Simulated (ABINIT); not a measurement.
Runs of ABINIT 10.8.3 (patched build) on BiO. It takes space group R3m (No. 160, trigonal). The conventional cell has a = 4.000 Å, b = 4.000 Å, c = 9.367 Å, α = 90.00°, β = 90.00°, γ = 120.00°. Around Bi (site symmetry 3m) lie 4 O at 2.41 to 2.44 Å. Around O (site symmetry 3m) lie 4 Bi at 2.41 to 2.44 Å. The cell comes from a database or a generator and needn't be the stable form of this composition.

```csv
task,level,potentials or basis,cell,cutoff (eV),fine-grid cutoff,cell freedom (optcell),cutoff smearing ecutsm (Ha),optimiser (ionmov),force stop (Ha/bohr),gap on the mesh (eV),pressure (GPa),largest force (eV/Å)
single point,PW91,JTH PAW PBE v2.0,as given,762,1360.57 eV,-,-,-,-,none,-0.5,0.01
single point,LDA,JTH PAW PBE v2.0,as given,762,1360.57 eV,-,-,-,-,none,(b),0.04
relaxation of cell and atoms,LDA,JTH PAW LDA v2.0,relaxed,816,1414.99 eV,2,0.5,2,5e-05,none,0.0,-
single point,r2SCAN,JTH PAW PBE v2.0,as given,762,1360.57 eV,-,-,-,-,none,-2.3,0.02
single point,SCAN,JTH PAW PBE v2.0,as given,762,1360.57 eV,-,-,-,-,none,-2.5,0.01
single point,revPBE,JTH PAW PBE v2.0,as given,762,1360.57 eV,-,-,-,-,none,1.3,-
single point,AM05,JTH PAW PBE v2.0,as given,762,1360.57 eV,-,-,-,-,none,-2.9,0.03
single point,PBEsol,JTH PAW PBE v2.0,as given,762,1360.57 eV,-,-,-,-,none,-3.4,0.04
single point,WC,JTH PAW PBE v2.0,as given,762,1360.57 eV,-,-,-,-,none,-3.4,0.03
single point,BLYP,JTH PAW PBE v2.0,as given,762,1360.57 eV,-,-,-,-,none,3.5,0.01
single point,RPBE,JTH PAW PBE v2.0,as given,762,1360.57 eV,-,-,-,-,none,(a),-
```

Alike in all rows: no spin polarisation; k mesh 8 × 8 × 8; smearing fermi-dirac 0.05 eV.

Task: Fill in the values left out.

Result: (a) 1.8; (b) -5.4.

Caveats: spin-orbit coupling is left out, which moves the levels of the heavy elements; an odd number of electrons without spin polarisation forces a metal; a magnetic or distorted state may lie lower; the PAW data sets were made with another functional, which shifts forces and pressure a little (some runs).

A k mesh can miss the band edges, and the runs leave out spin-orbit coupling on Bi.

A gap of «none» marks a metal or a gap under the smearing width.

Runs at the PBE level aren't shown here.

Cost: 11 timed runs behind this (inputs of 2 atoms) took 1.7 to 27 min of wall time each (median 1.9 min), on one thread of AMD EPYC 7R43 (Zen 3) or Arm Neoverse V1. Of these: revPBE single point, 1.7 min; LDA single point, 1.7 min; BLYP single point, 1.8 min; PBEsol single point, 1.9 min; r2SCAN single point, 6.2 min; LDA cell relaxation, 27 min. Launch command: `abinit run.abi > log 2>&1`. This isn't a like-for-like benchmark. The hosts were shared with other jobs, which can slow a run.
